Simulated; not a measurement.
Input and command of a calculation (plane waves; scalar-relativistic PAW potentials unless the input names others):

```yaml
crystal:
  lattice:
    - [0.0, 5.4700937659, -5.4700937659]
    - [5.4700937659, 5.4700937659, 0.0]
    - [5.4700937659, 0.0, -5.4700937659]
  atoms:
    - { symbol: Si, position: [0.125, 0.125, 0.125] }
    - { symbol: Si, position: [0.125, 0.625, 0.125] }
    - { symbol: Si, position: [0.625, 0.125, 0.125] }
    - { symbol: Si, position: [0.625, 0.625, 0.125] }
    - { symbol: Si, position: [0.125, 0.125, 0.625] }
    - { symbol: Si, position: [0.125, 0.625, 0.625] }
    - { symbol: Si, position: [0.625, 0.125, 0.625] }
    - { symbol: Si, position: [0.625, 0.625, 0.625] }
    - { symbol: Si, position: [0.25, 0.75, 0.25] }
    - { symbol: Si, position: [0.25, 0.25, 0.25] }
    - { symbol: Si, position: [0.75, 0.75, 0.25] }
    - { symbol: Si, position: [0.75, 0.25, 0.25] }
    - { symbol: Si, position: [0.25, 0.75, 0.75] }
    - { symbol: Si, position: [0.25, 0.25, 0.75] }
    - { symbol: Si, position: [0.75, 0.75, 0.75] }
    - { symbol: Si, position: [0.75, 0.25, 0.75] }
basis:
  ecutwfc: 420
  xc_grid: 2
kpoints:
  mp_grid: { grid: [2, 3, 3], shift: [0.0, 0.0, 0.0] }
hamiltonian:
  xc: pbe
scf:
  occupations: { method: gaussian, width: 0.01 }
  max_iter: 60
output:
  forces: true
  eigenvalues: true
  stress: true
```

```bash
dft run input.yaml --threads 4 --pin off --max-ram 8192MiB --backend cpu --events-out ev --progress --plain --runs-dir out
```

Abridged log:
```
Basis set: ecut = 420 eV, 6375 PW (Γ), exchange–correlation on 108×108×108 points (8 copies of the dense FFT grid, shifted against one another)
Bands: 48, of which v1, the nominal top of the filled ones, is band 32 counted from 1 (31 counted from 0)
Symmetry: 32 space group operations
k-points: 8 of 18
SCF iter   1: F=—  HF=-10172.604455 eV  |F-HF|=—  |Δ(HF+E_count)|=         —  Δρ=1.17e-3  dr2=2.88e-3  ethr=1.77e-3  ⟨swp⟩=7.6  Hψ=1951  notcnv=0  defer=9
SCF iter   2: F=—  HF=-10172.606450 eV  |F-HF|=—  |Δ(HF+E_count)|=   2.00e-3  Δρ=6.54e-4  dr2=9.75e-4  ethr=4.50e-6  ⟨swp⟩=2.8  Hψ=784  notcnv=0  defer=64
SCF iter   3: F=—  HF=-10172.606746 eV  |F-HF|=—  |Δ(HF+E_count)|=   2.96e-4  Δρ=9.52e-5  dr2=2.26e-5  ethr=1.52e-6  ⟨swp⟩=3.0  Hψ=634  notcnv=0  defer=16
automatic band count: iteration 3 solves 42 bands in place of 48: the levels show a gap, and the empty bands left out lie too high to hold charge; the band table lists the bands solved (type scf.n_extra_bands for more)
SCF iter   4: F=—  HF=-10172.606716 eV  |F-HF|=—  |Δ(HF+E_count)|=   3.02e-5  Δρ=4.10e-5  dr2=4.80e-6  ethr=3.53e-8  ⟨swp⟩=1.0  Hψ=318  notcnv=0  defer=16
SCF iter   5: F=-10172.606717 eV  HF=-10172.606717 eV  |F-HF|=3.06e-8  |Δ(HF+E_count)|=   5.85e-7  Δρ=3.91e-6  dr2=3.83e-8  ethr=7.51e-9  ⟨swp⟩=2.8  Hψ=641  notcnv=0  defer=16
SCF iter   6: F=-10172.606717 eV  HF=-10172.606717 eV  |F-HF|=8.75e-10  |Δ(HF+E_count)|=   3.64e-8  Δρ=1.16e-6  dr2=3.64e-9  ethr=5.98e-11  ⟨swp⟩=7.6  Hψ=1273  notcnv=0
SCF 1 converged in 6 iterations: F = -10172.606717 eV  dr2 = 3.64e-9
SCF converged after 6 iterations
Free energy (F): -10172.606717 eV
Harris-Foulkes:  -10172.606717 eV  (|F-HF|=8.75e-10)
Internal energy: -10172.606717 eV  (E = F + TS)
E sigma→0 (E₀):  -10172.606717 eV
Fermi energy:    6.388469 eV
--- Forces (eV/Å), atoms counted from 1 ---
  atom   1  Si    -0.00383110     0.00107505    -0.00107505
  atom   2  Si    -0.00383110     0.00107505    -0.00107505
  atom   3  Si    -0.00383110     0.00107505    -0.00107505
  atom   4  Si    -0.00383110     0.00107505    -0.00107505
  atom   5  Si    -0.00383110     0.00107505    -0.00107505
  atom   6  Si    -0.00383110     0.00107505    -0.00107505
  atom   7  Si    -0.00383110     0.00107505    -0.00107505
  atom   8  Si    -0.00383110     0.00107505    -0.00107505
  atom   9  Si     0.00383110    -0.00107505     0.00107505
  atom  10  Si     0.00383110    -0.00107505     0.00107505
  atom  11  Si     0.00383110    -0.00107505     0.00107505
  atom  12  Si     0.00383110    -0.00107505     0.00107505
  atom  13  Si     0.00383110    -0.00107505     0.00107505
  atom  14  Si     0.00383110    -0.00107505     0.00107505
  atom  15  Si     0.00383110    -0.00107505     0.00107505
  atom  16  Si     0.00383110    -0.00107505     0.00107505
--- Stress (GPa, compression-positive) ---
       -0.353934       0.075069      -0.075069
        0.075069       0.342753      -0.451223
       -0.075069      -0.451223       0.342753
  P = ⅓ Tr σ = 0.1105 GPa (1.105 kbar)
```

Problem. Find the fault.

Solution. The fault is a mesh that breaks the symmetry (kpoints.mp_grid.grid: [2, 2, 2] → [2, 3, 3], the first being the value of the sound run). Setting it back cures it. The log, from which this was withheld above, says: «Warning: crystal.symmetry: narrowed to the stabiliser of the k-point mesh — unitary ops 384 → 32; excluded 352 operations that carry a point of the 2×3×3 mesh (shift [0, 0, 0]) off the mesh (the run samples exactly the mesh kpoints.mp_grid names, as under crystal.symmetry.detect: false, and its converged state has the mesh's symmetry, not the crystal's; ε∞ …» The run converged all the same, with an energy at zero smearing 70.18 meV/atom below the reference's, pressure 0.11 GPa, largest force 0.004 eV/Å, gap on the mesh 0.74 eV, so convergence alone doesn't show that an input is right. A reference run from the same start on usual settings converged with pressure 0.58 GPa, largest force 0.000 eV/Å, gap on the mesh 0.73 eV.

Time: 8.2 s on 4 threads of AMD EPYC (Zen 3), with other jobs on the host, peak memory 0.83 GiB.